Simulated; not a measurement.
# NbRh: a tetragonal deformation path

The task here is to estimate one member of a computed series from the others.

Method: DFT r2SCAN, scalar-relativistic, plane waves, PAW.

### The structure to begin with

Symmetry: P4/mmm, No. 123, tetragonal system. Conventional cell: a = 2.842 Å, b = 2.842 Å, c = 3.809 Å, α = 90.00°, β = 90.00°, γ = 90.00°. Around Nb (site symmetry 4/mmm) lie 8 Rh at 2.77 Å and 4 Nb at 2.84 Å. Around Rh (site symmetry 4/mmm) lie 8 Nb at 2.77 Å and 4 Rh at 2.84 Å.

Coordinates:

```
CELL_PARAMETERS angstrom
2.84200 0.00000 0.00000
0.00000 2.84200 0.00000
0.00000 0.00000 3.80900
ATOMIC_POSITIONS crystal
Nb 0.00000 0.00000 0.00000
Rh 0.50000 0.50000 0.50000
```

The cell is taken as given, not relaxed at this level.

Set-up of the first run:

Contents of input.yaml:

```yaml
crystal:
  lattice:
    - [2.842, 0.0, 0.0]
    - [0.0, 2.842, 0.0]
    - [0.0, 0.0, 3.809]
  atoms:
    - { symbol: Nb, position: [0.0, 0.0, 0.0] }
    - { symbol: Rh, position: [0.5, 0.5, 0.5] }
basis:
  ecutwfc: 500
kpoints:
  mp_grid: { grid: [18, 18, 14] }
hamiltonian:
  xc: r2scan
scf:
  occupations: { method: gaussian, width: 0.15 }
output:
  forces: true
  stress: true
  eigenvalues: true
  write_density: true
  write_potential: true
  elf: true
  volumetric_format: npy
```

Command:

```bash
> dft run input.yaml --threads 1 --pin off --max-ram 2560MiB --backend cpu --events-out ev --progress --plain --runs-dir out
```

Steps of the session up to this table: The reference: the undisturbed cell on the scan's mesh; At ρ = 0.850; At ρ = 1.200; ρ = 0.920; Point ρ = 1.100; Point ρ = 0.960; ρ = 1.050; Point ρ = 0.800; At ρ = 1.300.

One of the session's tables, all rows but one given; the rest of the session is left out.

It belongs to the step «The scan collected». The scan, with free energies counted from the undisturbed cell:

| ρ | ΔE (meV/atom) | pressure (GPa) |
| --- | --- | --- |
| 0.800 | 232.9 | 9.5 |
| 0.850 | ? | ? |
| 0.920 | 52.7 | 5.6 |
| 0.960 | 16.0 | 4.7 |
| 1.000 | 0.0 | 3.9 |
| 1.050 | 9.5 | 3.4 |
| 1.100 | 48.9 | 3.5 |
| 1.200 | 188.3 | 4.7 |
| 1.300 | 380.0 | 7.4 |

Q: Estimate the row for ρ = 0.850 from the others.

Worked estimate for «ΔE (meV/atom)». A straight line through the neighbours (0.800, 232.9) and (0.920, 52.7) gives 232.9 + (52.7 − 232.9) × (0.850 − 0.800) / (0.920 − 0.800) = 157.8; a parabola fitted to 3 rows on both sides gives 145.0.

The run gave: ΔE (meV/atom): 155.2; pressure (GPa): 7.9. In «ΔE (meV/atom)» the line misses by +2.6 and the parabola by -10.2.

Time and hardware: 9 of the runs behind this (r2SCAN single point; inputs of 2 atoms) took 27 to 45 s of wall time each (median 36 s), on one thread of Arm Neoverse V1. The hosts were shared, so the times are rough. The program was a development build.
